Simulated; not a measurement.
Starting structure of a cell relaxation (symmetry kept):

```cif
data_structure
_symmetry_space_group_name_H-M 'Pm-3m'
_symmetry_Int_Tables_number 221
_cell_length_a 3.8486
_cell_length_b 3.8486
_cell_length_c 3.8486
_cell_angle_alpha 90.000
_cell_angle_beta 90.000
_cell_angle_gamma 90.000
_cell_volume 57.01
loop_
_atom_site_label
_atom_site_type_symbol
_atom_site_symmetry_multiplicity
_atom_site_Wyckoff_symbol
_atom_site_fract_x
_atom_site_fract_y
_atom_site_fract_z
_atom_site_occupancy
In1 In 1 a 0.00000 0.00000 0.00000 1
Co1 Co 3 c 0.50000 0.50000 0.00000 1
N1 N 1 b 0.50000 0.50000 0.50000 1
```

All numbers below come from DFT PBE+D3(BJ), scalar-relativistic, plane waves, PAW.

Cutoff 420 eV; k points 10×10×10 on the computed 5-atom cell (Γ-centred); Gaussian smearing, width 0.10 eV; collinear spin from starting moments 0 1.01 1.01 1.01 0.12 μB.

Q: What does it relax to?

A: The volume decreases by 0.31 Å³/atom to 11.09 Å³/atom, and the energy falls by 5.5 meV/atom. The cell ends with a moment of 2.79 μB (only this magnetic start was tried). Final structure:
```
In Co N
1.0
     3.81329    0.00000    0.00000
     0.00000    3.81329    0.00000
     0.00000    0.00000    3.81329
In Co N
1 3 1
Cartesian
  0.0000 0.0000 0.0000
  1.9066 1.9066 0.0000
  1.9066 0.0000 1.9066
  0.0000 1.9066 1.9066
  1.9066 1.9066 1.9066
```

Moments started parallel, and an antiferromagnetic order may lie lower.

Cost: 1 run of about 1.5 core-minutes, on Intel Xeon 6975P-C (Granite Rapids) (shared hosts).